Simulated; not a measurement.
Runs of the program on CSO. Symmetry: R3m, No. 160, trigonal system. Conventional cell: a = 6.588 Å, b = 6.588 Å, c = 6.071 Å, α = 90.00°, β = 90.00°, γ = 120.00°. Around S (site symmetry 3m) lie 1 C at 1.56 Å. O (site symmetry 3m) has 1 C at 1.18 Å as nearest neighbours. C (site symmetry 3m) has 1 O at 1.18 Å as nearest neighbours. The cell comes from a database or a generator and needn't be the stable form of this composition.

```tsv
task	level	potentials or basis	cutoff (eV)	smearing	driver	atoms under strain	gap on the mesh (eV)	pressure (GPa)	largest force (eV/Å)
elastic constants	LDA	built-in PAW	420	fixed	chain	clamped	4.86	-2.3	1.44
elastic constants	LDA	built-in PAW	420	fixed	-	clamped	4.86	-2.3	1.44
single point	r2SCANh+D3(BJ)	JTH PAW	1380	gaussian 0.02 eV	chain	-	(a)	-2.7	1.85
atomic charges	r2SCANh	built-in PAW	500	gaussian 0.02 eV	chain	-	(b)	-2.3	2.12
```

Alike in all rows: no spin polarisation; cell as given; k mesh 4 × 4 × 4.

**Question.** Estimate the missing entries.

**Answer.** (a) 6.13; (b) 6.16.

Caveats: forces of over 1 eV/Å show positions far from the minimum, so gaps and moduli don't describe the material at rest (some runs); the elastic tensor has a negative eigenvalue, so either the cell is unstable as it stands or the mesh is too thin (some runs); the thresholds are loose for stress (some runs); the PAW data sets come from PBE, with cores solved anew for the run's functional, which leaves a small shift of forces and pressure (some runs); the dispersion damping was fitted for another functional or another form of the correction (some runs); the PAW data sets were made with another functional, which shifts forces and pressure a little (some runs).

A k mesh can miss the band edges.

Timing: 4 timed runs behind this (inputs of 3 atoms) took 7.3 s to 2.4 min of wall time each, on 2 threads of Arm Neoverse V1. Among them: LDA elastic-constant run (2 runs), 7.3 to 8.2 s each; r2SCANh+D3(BJ) single point, 2.4 min. The times give a sense of scale, and aren't a controlled comparison. The hosts were shared, and the program was a development build.
